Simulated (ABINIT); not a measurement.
# HgS (F-43m) in ABINIT: equation of state

How stiff is HgS in PBE, and what volume does it want? The cell is scaled to several volumes.

All numbers are computed with ABINIT 10.8.3 (patched build); they aren't measurements. Logs are shortened: lines on timing, memory, paths and dates and some standing lists are left out, and cuts for length are marked. The log counts tension as positive stress, the text compression.

## (1) The crystal as given

It takes space group F-43m (No. 216, cubic). The conventional cell has a = 5.852 Å, b = 5.852 Å, c = 5.852 Å, α = 90.00°, β = 90.00°, γ = 90.00°. Hg (site symmetry -43m) is surrounded by 4 S at 2.53 Å. S (site symmetry -43m) has 4 Hg at 2.53 Å as nearest neighbours.

Measurements of this composition are mostly on another form, of space group No. 152.

## (2) Equation of state, PBE

File run.abi:

```
ndtset 7
getwfk -1
scalecart1 3*0.9795861087
scalecart2 3*0.9864848297
scalecart3 3*0.9932883884
scalecart4 3*1.0000000000
scalecart5 3*1.0066227096
scalecart6 3*1.0131594038
scalecart7 3*1.0196128224

pp_dirpath "./"
pseudos "Hg.GGA_PBE-JTH.xml, S.GGA_PBE-JTH.xml"

acell 3*1.0
rprim
     0.0000000000     5.5290551817     5.5290551817
     5.5290551817     0.0000000000     5.5290551817
     5.5290551817     5.5290551817     0.0000000000
ntypat 2
znucl 80 16
natom 2
typat 1 2
xred
     0.0000000000     0.0000000000     0.0000000000
     0.7500000000     0.7500000000     0.7500000000

ecut 544.227725 eV
pawecutdg 40.0

kptopt 1
ngkpt 8 8 8
nshiftk 1
shiftk 0.0 0.0 0.0

ixc 11

nband 13
occopt 3
tsmear 0.00183747

nstep 100
tolvrs 1.0e-9

iomode 3
prtwf 1
prtden 0
prteig 0
prtebands 0
enunit 2
```

Potentials or basis: JTH PAW PBE v2.0.

Run with:

```sh
$ abinit run.abi > log 2>&1
```

run.abo:

```text
.Version 10.8.3 of ABINIT
 DATASET    1 : space group F-4 3 m (#216); Bravais cF (face-center cubic)
================================================================================
 Values of the parameters that define the memory need for DATASET  1.
     intxc =       0    ionmov =       0      iscf =      17    lmnmax =      18
     lnmax =       6     mgfft =      32  mpssoang =       3    mqgrid =    3001
     natom =       2  nloc_mem =       2    nspden =       1   nspinor =       1
    nsppol =       1      nsym =      24    n1xccc =       1    ntypat =       2
    occopt =       3   xclevel =       2
       mpw =        1374          nfft =       32768          nkpt =          29
 PAW method is used; the additional fine FFT grid is defined by:
   mgfftf=        45    nfftf =     91125
================================================================================
================================================================================
[... 71 lines left out ...]
 DATASET    7 : space group F-4 3 m (#216); Bravais cF (face-center cubic)
================================================================================
 Values of the parameters that define the memory need for DATASET  7.
     intxc =       0    ionmov =       0      iscf =      17    lmnmax =      18
     lnmax =       6     mgfft =      36  mpssoang =       3    mqgrid =    3001
     natom =       2  nloc_mem =       2    nspden =       1   nspinor =       1
    nsppol =       1      nsym =      24    n1xccc =       1    ntypat =       2
    occopt =       3   xclevel =       2
       mpw =        1543          nfft =       46656          nkpt =          29
 PAW method is used; the additional fine FFT grid is defined by:
   mgfftf=        48    nfftf =    110592
================================================================================
================================================================================

--------------------------------------------------------------------------------
------------- Echo of variables that govern the present computation ------------
--------------------------------------------------------------------------------
 -outvars: echo values of preprocessed input variables --------
            acell      1.0000000000E+00  1.0000000000E+00  1.0000000000E+00 Bohr
              amu      2.00590000E+02  3.20660000E+01
             ecut      2.00000000E+01 Hartree
           enunit           2
           getwfk          -1
              ixc          11
           jdtset        1    2    3    4    5    6    7
         kptrlatt        8    0    0      0    8    0      0    0    8
          kptrlen1     6.12771456E+01
          kptrlen2     6.17086890E+01
          kptrlen3     6.21342797E+01
          kptrlen4     6.25541186E+01
          kptrlen5     6.29683964E+01
          kptrlen6     6.33772935E+01
          kptrlen7     6.37809814E+01
            natom           2
            nband          13
           ndtset           7
            ngfft1         32      32      32
            ngfft2         32      32      32
            ngfft3         32      32      32
            ngfft4         32      32      32
            ngfft5         32      32      32
            ngfft6         32      32      32
            ngfft7         36      36      36
          ngfftdg1         45      45      45
          ngfftdg2         45      45      45
          ngfftdg3         48      48      48
          ngfftdg4         48      48      48
          ngfftdg5         48      48      48
          ngfftdg6         48      48      48
          ngfftdg7         48      48      48
             nkpt          29
            nstep         100
             nsym          24
           ntypat           2
           occopt           3
        pawecutdg      4.00000000E+01 Hartree
         pawxcdev           0
           prtden           0
        prtebands           0
           prteig           0
            rprim1     0.0000000000E+00  5.4161856502E+00  5.4161856502E+00
                       5.4161856502E+00  0.0000000000E+00  5.4161856502E+00
                       5.4161856502E+00  5.4161856502E+00  0.0000000000E+00
[... 15 lines left out ...]
            rprim7     0.0000000000E+00  5.6374955590E+00  5.6374955590E+00
                       5.6374955590E+00  0.0000000000E+00  5.6374955590E+00
                       5.6374955590E+00  5.6374955590E+00  0.0000000000E+00
          spgroup         216
           tolvrs      1.00000000E-09
           tsmear      1.83747000E-03 Hartree
            typat      1  2
           useylm           1
           xangst1     0.0000000000E+00  0.0000000000E+00  0.0000000000E+00
                       4.2991830213E+00  4.2991830213E+00  4.2991830213E+00
           xangst2     0.0000000000E+00  0.0000000000E+00  0.0000000000E+00
                       4.3294599555E+00  4.3294599555E+00  4.3294599555E+00
           xangst3     0.0000000000E+00  0.0000000000E+00  0.0000000000E+00
                       4.3593192438E+00  4.3593192438E+00  4.3593192438E+00
           xangst4     0.0000000000E+00  0.0000000000E+00  0.0000000000E+00
                       4.3887749970E+00  4.3887749970E+00  4.3887749970E+00
           xangst5     0.0000000000E+00  0.0000000000E+00  0.0000000000E+00
                       4.4178405793E+00  4.4178405793E+00  4.4178405793E+00
           xangst6     0.0000000000E+00  0.0000000000E+00  0.0000000000E+00
                       4.4465286594E+00  4.4465286594E+00  4.4465286594E+00
           xangst7     0.0000000000E+00  0.0000000000E+00  0.0000000000E+00
                       4.4748512616E+00  4.4748512616E+00  4.4748512616E+00
            xcart1     0.0000000000E+00  0.0000000000E+00  0.0000000000E+00
                       8.1242784753E+00  8.1242784753E+00  8.1242784753E+00
            xcart2     0.0000000000E+00  0.0000000000E+00  0.0000000000E+00
                       8.1814935890E+00  8.1814935890E+00  8.1814935890E+00
            xcart3     0.0000000000E+00  0.0000000000E+00  0.0000000000E+00
                       8.2379194662E+00  8.2379194662E+00  8.2379194662E+00
            xcart4     0.0000000000E+00  0.0000000000E+00  0.0000000000E+00
                       8.2935827725E+00  8.2935827725E+00  8.2935827725E+00
            xcart5     0.0000000000E+00  0.0000000000E+00  0.0000000000E+00
                       8.3485087628E+00  8.3485087628E+00  8.3485087628E+00
            xcart6     0.0000000000E+00  0.0000000000E+00  0.0000000000E+00
                       8.4027213772E+00  8.4027213772E+00  8.4027213772E+00
            xcart7     0.0000000000E+00  0.0000000000E+00  0.0000000000E+00
                       8.4562433385E+00  8.4562433385E+00  8.4562433385E+00
             xred      0.0000000000E+00  0.0000000000E+00  0.0000000000E+00
                       7.5000000000E-01  7.5000000000E-01  7.5000000000E-01
            znucl       80.00000   16.00000

================================================================================

 chkinp: Checking input parameters for consistency, jdtset=   1.

 chkinp: Checking input parameters for consistency, jdtset=   2.
[... 40 lines left out ...]
 getcut: wavevector=  0.0000  0.0000  0.0000  ngfft=  45  45  45
         ecut(hartree)=     40.000   => boxcut(ratio)=   2.01766

--- Pseudopotential description ------------------------------------------------
- pspini: atom type   1  psp file is ./Hg.GGA_PBE-JTH.xml
 Pseudopotential format is: paw10
 basis_size (lnmax)=  6 (lmn_size= 18), orbitals=   0   0   1   1   2   2
 Spheres core radius: rc_sph= 2.40020299
 Shapefunction is SIN type: shapef(r)=[sin(pi*r/rshp)/(pi*r/rshp)]**2
 Radius for shape functions =  2.25617906
 Compensation charge density is not taken into account in XC energy/potential

- pspini: atom type   2  psp file is ./S.GGA_PBE-JTH.xml
 Pseudopotential format is: paw10
 basis_size (lnmax)=  4 (lmn_size=  8), orbitals=   0   0   1   1
 Spheres core radius: rc_sph= 1.90380259
 Shapefunction is SIN type: shapef(r)=[sin(pi*r/rshp)/(pi*r/rshp)]**2
 Radius for shape functions =  1.40128485
 Compensation charge density is not taken into account in XC energy/potential

   8.28133943E+02                                ecore*ucvol(ha*bohr**3)
--------------------------------------------------------------------------------

[... 1173 lines left out ...]
 getcut: wavevector=  0.0000  0.0000  0.0000  ngfft=  36  36  36
         ecut(hartree)=     20.000   => boxcut(ratio)=   2.24296

 getcut : COMMENT -
  Note that boxcut > 2.2 ; recall that boxcut=Gcut(box)/Gcut(sphere) = 2
  is sufficient for exact treatment of convolution.
  Such a large boxcut is a waste : you could raise ecut
  e.g. ecut=   25.154306 Hartrees makes boxcut=2

 Fine grid specifications (used for densities):

 getcut: wavevector=  0.0000  0.0000  0.0000  ngfft=  48  48  48
         ecut(hartree)=     40.000   => boxcut(ratio)=   2.11468
--------------------------------------------------------------------------------
[... 156 lines left out ...]
-Cartesian components of stress tensor (GPa)         [Pressure=  7.0806E-01 GPa]
- sigma(1 1)= -7.08064410E-01  sigma(3 2)=  0.00000000E+00
- sigma(2 2)= -7.08064410E-01  sigma(3 1)=  0.00000000E+00
- sigma(3 3)= -7.08064410E-01  sigma(2 1)=  0.00000000E+00

== END DATASET(S) ==============================================================
================================================================================

 -outvars: echo values of variables after computation  --------
            acell      1.0000000000E+00  1.0000000000E+00  1.0000000000E+00 Bohr
           etotal1    -5.2547645652E+01
           etotal2    -5.2549626202E+01
           etotal3    -5.2551204269E+01
           etotal4    -5.2552399974E+01
           etotal5    -5.2553268095E+01
           etotal6    -5.2553839211E+01
           etotal7    -5.2554148544E+01
            fcart1     4.6607613914E-30 -2.3303806957E-30 -1.5535871305E-30
                      -4.6607613914E-30  2.3303806957E-30  1.5535871305E-30
            fcart2     1.5427225294E-30  1.1570418970E-30 -3.0854450587E-30
                      -1.5427225294E-30 -1.1570418970E-30  3.0854450587E-30
            fcart3     7.6607780249E-31 -7.6607780249E-31  7.6607780249E-31
                      -7.6607780249E-31  7.6607780249E-31 -7.6607780249E-31
            fcart4    -9.1312342299E-30  1.5218723716E-29  3.0437447433E-30
                       9.1312342299E-30 -1.5218723716E-29 -3.0437447433E-30
            fcart5     7.5592988174E-31  7.5592988174E-31 -2.2677896452E-30
                      -7.5592988174E-31 -7.5592988174E-31  2.2677896452E-30
[... 38 lines left out ...]
                       0.0000000000E+00  0.0000000000E+00  0.0000000000E+00
           xangst1     0.0000000000E+00  0.0000000000E+00  0.0000000000E+00
                       4.2991830213E+00  4.2991830213E+00  4.2991830213E+00
           xangst2     0.0000000000E+00  0.0000000000E+00  0.0000000000E+00
                       4.3294599555E+00  4.3294599555E+00  4.3294599555E+00
           xangst3     0.0000000000E+00  0.0000000000E+00  0.0000000000E+00
                       4.3593192438E+00  4.3593192438E+00  4.3593192438E+00
           xangst4     0.0000000000E+00  0.0000000000E+00  0.0000000000E+00
                       4.3887749970E+00  4.3887749970E+00  4.3887749970E+00
           xangst5     0.0000000000E+00  0.0000000000E+00  0.0000000000E+00
                       4.4178405793E+00  4.4178405793E+00  4.4178405793E+00
           xangst6     0.0000000000E+00  0.0000000000E+00  0.0000000000E+00
                       4.4465286594E+00  4.4465286594E+00  4.4465286594E+00
           xangst7     0.0000000000E+00  0.0000000000E+00  0.0000000000E+00
                       4.4748512616E+00  4.4748512616E+00  4.4748512616E+00
             xred      0.0000000000E+00  0.0000000000E+00  0.0000000000E+00
                       7.5000000000E-01  7.5000000000E-01  7.5000000000E-01
 Calculation completed.
```

Run time: 2.9 min. Hardware: 1 thread of Intel Xeon at 2.70GHz, shared host; peak memory 0.17 GiB.

What came out:

```
Equilibrium volume : 26.96 Å³/atom (rough: see the caveat)
Bulk modulus       : 51 GPa (rough)
```

Energy against volume, from the lowest point:
```tsv
volume (Å³/atom)	energy (meV/atom)
23.544	88.48
24.045	61.53
24.546	40.06
25.047	23.79
25.548	11.98
26.049	4.21
26.550	0.00
```

Caveat: pressures at fixed basis lie under the slope of the energies; the minimum lies near or beyond the end of the volumes run. The run has no spin-orbit coupling, so splittings on Hg are missing.
